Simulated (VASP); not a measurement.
A run of VASP 6.6.1 is set up as follows.

The input INCAR:

```
PREC = Accurate ; ENCUT = 520
EDIFF = 1E-8 ; ISMEAR = -1
SIGMA = 0.08 ; LREAL = False
LASPH = True ; NELM = 100
ALGO = Normal ; ISIF = 2
LWAVE = False ; LCHARG = False
GGA = PE ; LEFG = True
NBANDS = 38
```

The input KPOINTS:

```
Automatic mesh
0
Gamma
  7 7 7
```

POSCAR

```
ScIr2
1.0
    0.0000000000      3.6740000000      3.6740000000
    3.6740000000      0.0000000000      3.6740000000
    3.6740000000      3.6740000000      0.0000000000
Sc Ir
2 4
Direct
    0.5000000000      0.5000000000      0.5000000000
    0.7500000000      0.7500000000      0.7500000000
    0.1250000000      0.1250000000      0.1250000000
    0.6250000000      0.1250000000      0.1250000000
    0.1250000000      0.1250000000      0.6250000000
    0.1250000000      0.6250000000      0.1250000000
```

Potentials or basis: VASP PAW PBE potentials, release 64 (Sc_sv, Ir).

Run with:

```console
$ cat potpaw_PBE.64/Sc_sv/POTCAR potpaw_PBE.64/Ir/POTCAR > POTCAR
$ mpirun -np 1 vasp_std > vasp.out
```

Question: Estimate the band gap on the k mesh.

Answer: None (metal or under the smearing width).

Question: Estimate the pressure.

Answer: 5.5 GPa.

Electric field gradients, principal values (V/Å²):
```csv
atom,Vxx,Vyy,Vzz
1 Sc,-0.001,-0.001,0.002
2 Sc,-0.001,-0.001,0.002
3 Ir,176.079,176.079,-352.158
4 Ir,176.078,176.079,-352.157
5 Ir,176.078,176.079,-352.157
6 Ir,176.078,176.079,-352.157
```

The run has no spin-orbit coupling, so splittings on Ir are missing.

The VASP run behind this (6 atoms in its input) took 3.3 min on one MPI rank of AMD EPYC 7R43 (Zen 3). The host was shared with other jobs.
